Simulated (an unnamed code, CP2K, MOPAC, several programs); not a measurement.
Energy against volume for a 5-atom cell of CsHgF3 started from a crystallographic database, at fixed shape and fractional coordinates, computed by several methods (PBE and r2SCAN, where shown, with plane waves in the unnamed code); the cell shown is that of r2SCAN. Space group Pm-3m (No. 221), cubic; conventional cell a = 4.585 Å, 19.28 Å³ an atom. Cs is surrounded by 12 F at 3.24 Å; Hg is surrounded by 6 F at 2.29 Å; F is surrounded by 2 Hg at 2.29 Å and 4 Cs at 3.24 Å. The values are computed, spin-unpolarised, and not measurements. Energies count from each curve's lowest point; fits are third-order Birch-Murnaghan.

Space group Pm-3m (No. 221). a = 4.585 Å, b = 4.585 Å, c = 4.585 Å, α = 90.00°, β = 90.00°, γ = 90.00°
```csv
atom,site,symmetry,x,y,z
Cs,1a,m-3m,0.0000,0.0000,0.0000
Hg,1b,m-3m,0.5000,0.5000,0.5000
F,3c,4/mm.m,0.0000,0.5000,0.5000
```

PM7 (MOPAC), on the shape of the cell shown, as a cluster of 40 atoms at the zone centre:
```csv
V (Å³/atom),E (meV/atom)
16.968,0.00
18.125,29.43
19.282,90.80
20.439,173.04
21.596,261.96
```
The lowest point is an end point, so the minimum isn't bracketed.

PBE/SZV (CP2K), on the shape of the cell shown:
```csv
V (Å³/atom),E (meV/atom)
16.968,246.37
18.125,120.36
19.282,50.34
20.439,12.17
21.596,0.00
```
This method gives a far smaller gap than DFT in a full basis, or none.
The lowest point is an end point, so the minimum isn't bracketed.

Problem. r2SCAN, on the shape of its own relaxed cell, gives
```
V (Å³/atom)  E (meV/atom)
     18.125         14.93
     18.704          3.55
     19.282          0.00
     19.861          3.01
     20.439         11.49
```
What equilibrium volume and bulk modulus follow?

Solution. V₀ = 19.29 Å³ an atom and B₀ = 60 GPa.

PBE, on the shape of its own relaxed cell:
```tsv
V (Å³/atom)	E (meV/atom)
19.099	12.92
19.708	3.03
20.318	0.00
20.927	2.34
21.537	9.52
```
V₀ = 20.34 Å³ an atom and B₀ = 49 GPa.

PBE/DZVP (CP2K), on the shape of the cell shown:
```
V (Å³/atom)  E (meV/atom)
     16.968        134.15
     18.125         50.53
     19.282         12.70
     20.439          0.00
     21.596          7.86
```
The points scatter about a smooth fit, so no fit is quoted.

No spin-orbit coupling is included; it can move band edges with weight on the heavy atoms by tenths of an eV.

Wall time of the runs, where recorded: PBE single point in the unnamed code (5 runs, 5 atoms), 1.2 to 1.3 s each on 2 threads; r2SCAN single point in the unnamed code (5 runs, 5 atoms), 5.5 to 5.7 s each on 2 threads. They ran on Arm Neoverse V1. Each time covers all that its run computed. The hosts were shared with other jobs. The unnamed code was a development build.
